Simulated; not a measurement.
Geometry optimisation: input, command and trajectory.

```yaml
crystal:
  lattice:
    - [3.5119878693, 0.0, 0.0]
    - [0.0, 2.221422684, 2.9495067435]
    - [0.0, -2.221422684, 2.9495067435]
  atoms:
    - { symbol: "Y", position: [0.0, 0.0030249532, 0.0030249532] }
    - { symbol: Ni, position: [0.5, 0.6137566492, 0.6137566492] }
    - { symbol: C, position: [0.5, 0.4557503883, 0.1504680093] }
    - { symbol: C, position: [0.5, 0.1504680093, 0.4557503883] }
basis:
  ecutwfc: 420
kpoints:
  mp_grid: { grid: [12, 12, 12] }
hamiltonian:
  xc: pbe
scf:
  occupations: { method: gaussian, width: 0.1 }
output:
  forces: true
  stress: true
  eigenvalues: true
relax:
  adjacent_minimum: "off"
  f_tol: 0.01
  max_steps: 30
  cell: { stress_tol: 0.1, fix: [volume] }
```

```bash
dft run input.yaml --threads 1 --pin off --max-ram 2560MiB --backend cpu --events-out ev --progress --plain --runs-dir out
```

The calculation used DFT PBE, scalar-relativistic, plane waves, PAW.

The volume is held at 0.94 times that of the relaxed cell.

Of 7 frames 6 are shown, positions in Å and forces in eV/Å; the SCF threshold varies from step to step. Steps run on the plane waves of an earlier cell, with a Pulay correction in the pressure. The basis is chosen afresh for the last frame, the zero of the energies, and at times for earlier ones too; energy and pressure step there, also at an unchanged geometry. Spin polarisation was left out; whether the Ni atoms would carry moments isn't shown by this run.

```xyz
4
Lattice="3.5120 0.0000 0.0000 0.0000 2.2214 2.9495 0.0000 -2.2214 2.9495" Properties=species:S:1:pos:R:3:forces:R:3 pbc="T T T" step=1 free_energy_over_end_meV_per_atom=1.40 pressure_GPa=11.58
Y     0.0000    0.0000    0.0178    0.0000    0.0000   -0.0164
Ni    1.7560    0.0000    3.6206    0.0000    0.0000    0.0100
C     1.7560    0.6782    1.7880    0.0000    0.4509    0.0032
C     1.7560   -0.6782    1.7880    0.0000   -0.4509    0.0032
4
Lattice="3.4921 0.0000 0.0000 0.0000 2.2290 2.9563 0.0000 -2.2290 2.9563" Properties=species:S:1:pos:R:3:forces:R:3 pbc="T T T" step=2 free_energy_over_end_meV_per_atom=0.20 pressure_GPa=10.75
Y     0.0000    0.0000    0.0157    0.0000    0.0000    0.0143
Ni    1.7460    0.0000    3.6290    0.0000    0.0000   -0.0295
C     1.7460    0.6819    1.7932    0.0000    0.1803    0.0076
C     1.7460   -0.6819    1.7932    0.0000   -0.1803    0.0076
4
Lattice="3.4842 0.0000 0.0000 0.0000 2.2309 2.9604 0.0000 -2.2309 2.9604" Properties=species:S:1:pos:R:3:forces:R:3 pbc="T T T" step=3 free_energy_over_end_meV_per_atom=0.03 pressure_GPa=10.36
Y     0.0000    0.0000    0.0187    0.0000    0.0000   -0.0158
Ni    1.7421    0.0000    3.6316    0.0000    0.0000   -0.0244
C     1.7421    0.6842    1.7954    0.0000    0.0234    0.0201
C     1.7421   -0.6842    1.7954    0.0000   -0.0234    0.0201
4
Lattice="3.4848 0.0000 0.0000 0.0000 2.2309 2.9599 0.0000 -2.2309 2.9599" Properties=species:S:1:pos:R:3:forces:R:3 pbc="T T T" step=4 free_energy_over_end_meV_per_atom=0.02 pressure_GPa=10.34
Y     0.0000    0.0000    0.0172    0.0000    0.0000    0.0050
Ni    1.7424    0.0000    3.6311    0.0000    0.0000   -0.0220
C     1.7424    0.6846    1.7958    0.0000   -0.0050    0.0085
C     1.7424   -0.6846    1.7958    0.0000    0.0050    0.0085
4
Lattice="3.4851 0.0000 0.0000 0.0000 2.2308 2.9598 0.0000 -2.2308 2.9598" Properties=species:S:1:pos:R:3:forces:R:3 pbc="T T T" step=5 free_energy_over_end_meV_per_atom=0.02 pressure_GPa=10.35
Y     0.0000    0.0000    0.0177    0.0000    0.0000   -0.0008
Ni    1.7425    0.0000    3.6297    0.0000    0.0000    0.0122
C     1.7425    0.6846    1.7962    0.0000    0.0084   -0.0057
C     1.7425   -0.6846    1.7962    0.0000   -0.0084   -0.0057
4
Lattice="3.4853 0.0000 0.0000 0.0000 2.2306 2.9598 0.0000 -2.2306 2.9598" Properties=species:S:1:pos:R:3:forces:R:3 pbc="T T T" step=7 free_energy_over_end_meV_per_atom=0.00 pressure_GPa=10.35
Y     0.0000    0.0000    0.0177    0.0000    0.0000    0.0000
Ni    1.7427    0.0000    3.6301    0.0000    0.0000   -0.0001
C     1.7427    0.6846    1.7960    0.0000    0.0002    0.0000
C     1.7427   -0.6846    1.7960    0.0000   -0.0002    0.0000
```

The run took 3.2 min on 1 thread of Arm Neoverse V2 (shared host), peak memory 0.57 GiB.